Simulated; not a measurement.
**Band table of CuCl**

```xyz
4
Lattice="3.8969 0.0000 0.0000 -1.9485 3.3748 0.0000 0.0000 0.0000 6.3985" Properties=species:S:1:pos:R:3 pbc="T T T"
Cu    0.0000    2.2499    0.0000
Cu    1.9485    1.1249    3.1993
Cl    0.0000    2.2499    2.4634
Cl    1.9485    1.1249    5.6627
```

Atoms are numbered in the order listed.

The cell is COD entry 9008865, as deposited and not checked against the literature; nothing was relaxed. The listed cell was then made from it by scaling, straining or moving an atom.

All numbers below come from DFT, PBE, all-electron LAPW, scalar-relativistic.

Sampling and basis: a Γ-centred 12×12×7 k mesh, Fermi–Dirac smearing of 0.03 eV, basis error target 1 meV/atom, no spin polarisation.

Path points, in fractions of the reciprocal vectors: Γ (0.000, 0.000, 0.000), M (0.500, 0.000, 0.000), K (0.333, 0.333, 0.000), A (0.000, 0.000, 0.500), L (0.500, 0.000, 0.500), H (0.333, 0.333, 0.500). Levels in eV from the valence-band top; bands 17 to 39, counted from the lowest band of the run. The gap is 0.46 eV, direct at Γ.

```
# k(1/Å) point b17 b18 b19 b20 b21 b22 b23 b24 b25 b26 b27 b28 b29 b30 b31 b32 b33 b34 b35 b36 b37 b38 b39
0.000 Γ -16.79 -16.42 -6.25 -4.83 -4.83 -4.78 -4.78 -4.59 -1.43 -1.43 -1.25 -1.25 -1.18 -0.43 -0.43 -0.22 0.00 0.00 0.46 2.53 6.52 6.59 6.59
0.186 - -16.76 -16.40 -6.19 -4.98 -4.92 -4.85 -4.77 -4.59 -1.46 -1.43 -1.28 -1.24 -1.17 -0.56 -0.49 -0.26 -0.20 -0.05 0.87 2.84 6.16 6.49 6.75
0.372 - -16.68 -16.36 -6.02 -5.35 -5.23 -4.88 -4.75 -4.59 -1.53 -1.43 -1.33 -1.23 -1.14 -0.81 -0.63 -0.48 -0.32 -0.18 1.64 3.48 5.45 6.37 6.73
0.559 - -16.56 -16.31 -5.91 -5.66 -5.54 -4.91 -4.75 -4.63 -1.59 -1.40 -1.39 -1.21 -1.12 -1.02 -0.80 -0.78 -0.43 -0.35 2.44 3.88 4.95 5.93 6.98
0.745 - -16.45 -16.29 -6.15 -5.86 -5.40 -4.93 -4.75 -4.72 -1.58 -1.44 -1.35 -1.20 -1.19 -1.10 -1.01 -0.94 -0.53 -0.50 3.01 3.91 4.77 5.62 7.25
0.931 M -16.41 -16.28 -6.25 -5.96 -5.27 -4.94 -4.79 -4.75 -1.53 -1.45 -1.31 -1.27 -1.23 -1.18 -1.00 -1.00 -0.57 -0.57 3.20 3.88 4.74 5.55 7.21
1.038 - -16.40 -16.28 -6.23 -5.94 -5.25 -4.99 -4.81 -4.77 -1.52 -1.46 -1.32 -1.32 -1.22 -1.17 -1.01 -0.98 -0.64 -0.54 3.29 3.99 4.75 5.56 7.08
1.146 - -16.39 -16.28 -6.16 -5.89 -5.23 -5.11 -4.91 -4.80 -1.51 -1.47 -1.40 -1.35 -1.20 -1.16 -1.00 -0.93 -0.72 -0.55 3.54 4.27 4.78 5.62 6.85
1.253 - -16.36 -16.29 -6.04 -5.83 -5.32 -5.14 -5.05 -4.84 -1.52 -1.50 -1.45 -1.38 -1.14 -1.14 -0.99 -0.89 -0.81 -0.61 3.86 4.53 4.78 5.84 6.71
1.361 - -16.34 -16.30 -5.89 -5.77 -5.51 -5.18 -5.07 -4.90 -1.57 -1.49 -1.47 -1.42 -1.13 -1.07 -0.98 -0.89 -0.84 -0.69 4.18 4.57 4.73 6.23 6.75
1.468 K -16.31 -16.31 -5.76 -5.76 -5.65 -5.23 -4.98 -4.98 -1.58 -1.49 -1.49 -1.43 -1.12 -0.98 -0.98 -0.98 -0.78 -0.78 4.44 4.44 4.69 6.44 6.87
1.683 - -16.38 -16.28 -5.90 -5.83 -5.34 -5.25 -5.07 -4.80 -1.58 -1.48 -1.39 -1.38 -1.16 -1.15 -0.96 -0.93 -0.71 -0.63 3.89 4.50 4.94 5.89 6.71
1.898 - -16.50 -16.30 -5.80 -5.80 -5.49 -5.05 -4.90 -4.66 -1.58 -1.46 -1.35 -1.21 -1.15 -1.07 -1.03 -0.81 -0.47 -0.47 2.99 4.33 5.30 5.42 6.84
2.113 - -16.64 -16.35 -5.96 -5.43 -5.34 -4.89 -4.80 -4.60 -1.53 -1.46 -1.33 -1.23 -1.13 -0.86 -0.74 -0.57 -0.34 -0.24 1.93 3.73 5.55 5.82 6.84
2.328 - -16.75 -16.40 -6.17 -5.00 -4.99 -4.84 -4.77 -4.59 -1.46 -1.44 -1.28 -1.24 -1.16 -0.59 -0.52 -0.28 -0.23 -0.06 0.98 2.93 6.13 6.32 6.89
2.543 Γ -16.79 -16.42 -6.25 -4.83 -4.83 -4.78 -4.78 -4.59 -1.43 -1.43 -1.25 -1.25 -1.18 -0.43 -0.43 -0.22 0.00 0.00 0.46 2.53 6.52 6.59 6.59
2.641 - -16.78 -16.43 -6.22 -4.83 -4.83 -4.78 -4.78 -4.65 -1.42 -1.42 -1.25 -1.25 -1.16 -0.42 -0.42 -0.28 -0.01 -0.01 0.59 2.53 6.44 6.60 6.60
2.740 - -16.76 -16.46 -6.12 -4.83 -4.83 -4.80 -4.78 -4.78 -1.41 -1.41 -1.26 -1.26 -1.10 -0.40 -0.39 -0.39 -0.05 -0.05 0.90 2.50 6.22 6.40 6.62
2.838 - -16.72 -16.50 -5.97 -5.02 -4.82 -4.82 -4.79 -4.79 -1.38 -1.38 -1.28 -1.28 -1.01 -0.52 -0.35 -0.35 -0.10 -0.10 1.29 2.44 5.95 6.08 6.66
2.936 - -16.67 -16.55 -5.77 -5.28 -4.82 -4.82 -4.80 -4.80 -1.36 -1.36 -1.30 -1.30 -0.89 -0.64 -0.29 -0.29 -0.16 -0.16 1.69 2.29 5.75 5.82 6.74
3.034 A -16.61 -16.61 -5.54 -5.54 -4.81 -4.81 -4.81 -4.81 -1.33 -1.33 -1.33 -1.33 -0.77 -0.77 -0.23 -0.23 -0.23 -0.23 2.04 2.04 5.70 5.70 6.86
3.220 - -16.59 -16.59 -5.57 -5.57 -4.86 -4.86 -4.81 -4.81 -1.34 -1.34 -1.33 -1.33 -0.77 -0.77 -0.36 -0.36 -0.28 -0.28 2.32 2.32 5.54 5.54 6.80
3.407 - -16.52 -16.52 -5.73 -5.73 -4.92 -4.92 -4.82 -4.82 -1.36 -1.36 -1.33 -1.33 -0.80 -0.80 -0.61 -0.61 -0.41 -0.41 2.87 2.87 5.23 5.23 6.79
3.593 - -16.44 -16.44 -6.00 -6.00 -4.88 -4.88 -4.83 -4.83 -1.38 -1.38 -1.31 -1.31 -0.96 -0.96 -0.73 -0.73 -0.57 -0.57 3.23 3.23 5.09 5.09 6.93
3.779 - -16.37 -16.37 -6.24 -6.24 -4.84 -4.84 -4.81 -4.81 -1.37 -1.37 -1.28 -1.28 -1.14 -1.14 -0.78 -0.78 -0.72 -0.72 3.28 3.28 5.11 5.11 7.16
3.965 L -16.34 -16.34 -6.33 -6.33 -4.85 -4.85 -4.78 -4.78 -1.32 -1.32 -1.26 -1.26 -1.26 -1.26 -0.80 -0.80 -0.78 -0.78 3.26 3.26 5.13 5.13 7.25
4.073 - -16.34 -16.34 -6.31 -6.31 -4.93 -4.93 -4.73 -4.73 -1.34 -1.34 -1.28 -1.28 -1.23 -1.23 -0.85 -0.85 -0.75 -0.75 3.36 3.36 5.17 5.17 7.09
4.180 - -16.33 -16.33 -6.26 -6.26 -5.08 -5.08 -4.69 -4.69 -1.39 -1.39 -1.28 -1.28 -1.20 -1.20 -0.91 -0.91 -0.73 -0.73 3.60 3.60 5.28 5.28 6.74
4.288 - -16.32 -16.32 -6.18 -6.18 -5.25 -5.25 -4.66 -4.66 -1.45 -1.45 -1.26 -1.26 -1.16 -1.16 -0.97 -0.97 -0.74 -0.74 3.89 3.89 5.43 5.43 6.35
4.395 - -16.31 -16.31 -6.10 -6.10 -5.39 -5.39 -4.64 -4.64 -1.49 -1.49 -1.26 -1.26 -1.12 -1.12 -1.02 -1.02 -0.75 -0.75 4.12 4.12 5.60 5.60 6.03
4.503 H -16.31 -16.31 -6.07 -6.07 -5.45 -5.45 -4.63 -4.63 -1.51 -1.51 -1.25 -1.25 -1.07 -1.07 -1.06 -1.06 -0.75 -0.75 4.20 4.20 5.70 5.70 5.87
4.718 - -16.33 -16.33 -6.12 -6.12 -5.29 -5.29 -4.66 -4.66 -1.45 -1.45 -1.26 -1.26 -1.16 -1.16 -0.96 -0.96 -0.72 -0.72 4.00 4.00 5.46 5.46 6.24
4.933 - -16.40 -16.40 -6.04 -6.04 -5.07 -5.07 -4.75 -4.75 -1.38 -1.38 -1.30 -1.30 -1.04 -1.04 -0.85 -0.85 -0.62 -0.62 3.64 3.64 5.20 5.20 6.54
5.147 - -16.50 -16.50 -5.79 -5.79 -4.95 -4.95 -4.82 -4.82 -1.36 -1.36 -1.33 -1.33 -0.82 -0.82 -0.69 -0.69 -0.47 -0.47 3.09 3.09 5.19 5.19 6.65
5.362 - -16.58 -16.58 -5.59 -5.59 -4.87 -4.87 -4.81 -4.81 -1.34 -1.34 -1.33 -1.33 -0.77 -0.77 -0.40 -0.40 -0.30 -0.30 2.40 2.40 5.49 5.49 6.78
5.577 A -16.61 -16.61 -5.54 -5.54 -4.81 -4.81 -4.81 -4.81 -1.33 -1.33 -1.33 -1.33 -0.77 -0.77 -0.23 -0.23 -0.23 -0.23 2.04 2.04 5.70 5.70 6.86
```

Cost: the run behind this (4 atoms in its input) took 64 s of wall time on one thread of Intel Xeon 6975P-C (Granite Rapids), with a peak memory of 0.65 GiB. Command: `dft run input.yaml --threads 1 --pin off --max-ram 6144MiB --backend cpu --events-out ev --progress --plain --runs-dir out`. The host was shared, so the time is rough. The program was a development build.
